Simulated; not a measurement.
LaSb, 2 atoms in the cell. The structure is cubic, space group Fm-3m (No. 225). The conventional cell has a = 6.490 Å, b = 6.490 Å, c = 6.490 Å, α = 90.00°, β = 90.00°, γ = 90.00°. Around La (site symmetry m-3m) lie 6 Sb at 3.25 Å. Sb (site symmetry m-3m) has 6 La at 3.25 Å as nearest neighbours. 

```yaml
Program: an electronic-structure code
Task: band structure
Functional: PBEsol
Potentials_or_basis: built-in PAW
Cutoff: "420 eV (not typed: the program's choice for these potentials)"
k_mesh: 7 × 7 × 7
Occupations: fermi-dirac, width 0.05 eV
Spin: no spin polarisation
Path: "[[\"G\", \"X\", \"W\", \"K\", \"G\", \"L\", \"U\", \"W\", \"L\", \"K\"], [\"U\", \"X\"]]"
Points_for_each_segment_of_the_path: 14
```

Potentials or basis: built-in PAW.

Launch:

```sh
$ dft run input.yaml --threads 2 --pin off --max-ram 5632MiB --backend cpu --events-out ev --progress --plain --runs-dir out
```

Hardware: 2 threads of AMD EPYC 7R13 Processor (Zen 3), with other jobs on the host.

Question: How long does it take, and how much memory?

Answer: It took 4.3 s on 2 threads of AMD EPYC 7R13 Processor (Zen 3) (shared host), peak memory 0.42 GiB. Counts: scf iterations 6, plane waves 1363, k points 20, bands 19.
